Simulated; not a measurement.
# Calculated with an electronic-structure code: NaNbSe₂, relaxation

input.yaml:

```yaml
crystal:
  lattice:
    - [1.725193, 2.988117, 0.0]
    - [-1.725193, 2.988117, 0.0]
    - [0.0, 0.0, 15.252767]
  atoms:
    - { symbol: Se, position: [0.3333, 0.3334, 0.141] }
    - { symbol: Se, position: [0.6666, 0.6667, 0.641] }
    - { symbol: Se, position: [0.3333, 0.3334, 0.359] }
    - { symbol: Se, position: [0.6667, 0.6667, 0.859] }
    - { symbol: Nb, position: [0.0, 0.0, 0.25] }
    - { symbol: Nb, position: [0.0, 0.0, 0.75] }
    - { symbol: Na, position: [0.0, 0.0, 0.0] }
    - { symbol: Na, position: [0.0, 0.0, 0.5] }
  symmetry: { tolerance: 0.0003 }
kpoints:
  mp_grid: { grid: [11, 11, 3], shift: [0, 0, 0] }
magnetization:
  spin_polarized: false
scf:
  occupations: { method: fermi_dirac }
  lower_state_search: "off"
hamiltonian:
  pseudopotentials: { kind: paw }
  xc: pbe
basis:
  ecutwfc: 420
  fft_grid_basis: typed
relax:
  max_steps: 80
  cell: { p_target: 20.0 }
  f_tol: 0.03
output:
  forces: true
  stress: true
  eigenvalues: true
  bader: true
  populations: true
  elf: true
  write_potential: true
  volumetric_format: npy
  dos:
    e_range: [-12, 8]
    de: 0.05
    projected: { site_lists: { Na: [Na], Nb: [Nb], Se: [Se] } }
  write_density: true
checkpoint:
  read: saved_state
```

The command:

```bash
dft run input.yaml --threads 2 --pin off --max-ram 3584MiB --backend cpu --events-out ev --progress --plain --runs-dir out
```

Origin of the cell: a database entry, scaled a little.

The smearing width isn't typed, so it takes its default of 0.1 eV.

The saved state is a converged single point of the same cell.

Steps («new basis» is an SCF on plane waves selected anew at the same cell):

```
step  ΔH (meV/atom)  max force component (eV/Å)  P (GPa)  volume (Å³)  SCF iterations   step was
   1            0.0                       0.293     4.93       157.26               5   accepted
   2         -143.8                       0.881    20.76       137.39               7   accepted
   3         -162.8                       0.352    21.58       135.22               6   accepted
   4         -164.2                       0.104    19.75       135.84               6   accepted
   5         -164.5                       0.000    19.94       135.92               6   accepted
   6         -164.5                       0.001    20.00       135.87               6   accepted
   7         -164.2                       0.001    20.00       135.87               6  new basis
```

Step 1, with forces in eV/Å:

```xyz
8
Lattice="1.725 2.988 0.000 -1.725 2.988 0.000 0.000 0.000 15.253" Properties=species:S:1:pos:R:3:forces:R:3 pbc="T T T" step=1
Se    0.000    1.992    2.151    0.000    0.000   -0.293
Se    0.000    3.984    9.777    0.000    0.000   -0.293
Se    0.000    1.992    5.476    0.000    0.000    0.293
Se    0.000    3.984   13.102    0.000    0.000    0.293
Nb    0.000    0.000    3.813    0.000    0.000    0.000
Nb    0.000    0.000   11.440    0.000    0.000    0.000
Na    0.000    0.000    0.000    0.000    0.000    0.000
Na    0.000    0.000    7.626    0.000    0.000    0.000
```

Step 2, with forces in eV/Å:

```xyz
8
Lattice="1.653 2.864 0.000 -1.653 2.864 0.000 0.000 0.000 14.509" Properties=species:S:1:pos:R:3:forces:R:3 pbc="T T T" step=2
Se    0.000    1.909    1.988    0.000    0.000   -0.881
Se    0.000    3.818    9.242    0.000    0.000   -0.881
Se    0.000    1.909    5.267    0.000    0.000    0.881
Se    0.000    3.818   12.521    0.000    0.000    0.881
Nb    0.000    0.000    3.627    0.000    0.000    0.000
Nb    0.000    0.000   10.882    0.000    0.000    0.000
Na    0.000    0.000    0.000    0.000    0.000    0.000
Na    0.000    0.000    7.255    0.000    0.000    0.000
```

Step 3, with forces in eV/Å:

```xyz
8
Lattice="1.672 2.895 0.000 -1.672 2.895 0.000 0.000 0.000 13.969" Properties=species:S:1:pos:R:3:forces:R:3 pbc="T T T" step=3
Se    0.000    1.930    1.860    0.000    0.000   -0.352
Se    0.000    3.861    8.845    0.000    0.000   -0.352
Se    0.000    1.930    5.124    0.000    0.000    0.352
Se    0.000    3.861   12.108    0.000    0.000    0.352
Nb    0.000    0.000    3.492    0.000    0.000    0.000
Nb    0.000    0.000   10.477    0.000    0.000    0.000
Na    0.000    0.000    0.000    0.000    0.000    0.000
Na    0.000    0.000    6.984    0.000    0.000    0.000
```

Step 4, with forces in eV/Å:

```xyz
8
Lattice="1.671 2.895 0.000 -1.671 2.895 0.000 0.000 0.000 14.042" Properties=species:S:1:pos:R:3:forces:R:3 pbc="T T T" step=4
Se    0.000    1.930    1.852    0.000    0.000    0.104
Se    0.000    3.859    8.872    0.000    0.000    0.104
Se    0.000    1.930    5.169    0.000    0.000   -0.104
Se    0.000    3.859   12.190    0.000    0.000   -0.104
Nb    0.000    0.000    3.510    0.000    0.000    0.000
Nb    0.000    0.000   10.531    0.000    0.000    0.000
Na    0.000    0.000    0.000    0.000    0.000    0.000
Na    0.000    0.000    7.021    0.000    0.000    0.000
```

Step 7, with forces in eV/Å:

```xyz
8
Lattice="1.674 2.900 0.000 -1.674 2.900 0.000 0.000 0.000 13.995" Properties=species:S:1:pos:R:3:forces:R:3 pbc="T T T" step=7
Se    0.000    1.933    1.849    0.000    0.000   -0.001
Se    0.000    3.866    8.846    0.000    0.000   -0.001
Se    0.000    1.933    5.148    0.000    0.000    0.001
Se    0.000    3.866   12.146    0.000    0.000    0.001
Nb    0.000    0.000    3.499    0.000    0.000    0.000
Nb    0.000    0.000   10.496    0.000    0.000    0.000
Na    0.000    0.000    0.000    0.000    0.000    0.000
Na    0.000    0.000    6.997    0.000    0.000    0.000
```

```
Enthalpy lowered by     : 164.2 meV/atom
Volume change           : -13.60 %
Final pressure          : 20.00 GPa
Relaxation steps listed : 7
Gap on the mesh         : 0.74 eV
```

Caveats: the relaxation held the start's symmetry, so the end may be a saddle point.

It ran for 100 s on 2 threads of Arm Neoverse V1, on a shared host, peak memory 0.61 GiB, from a saved density.
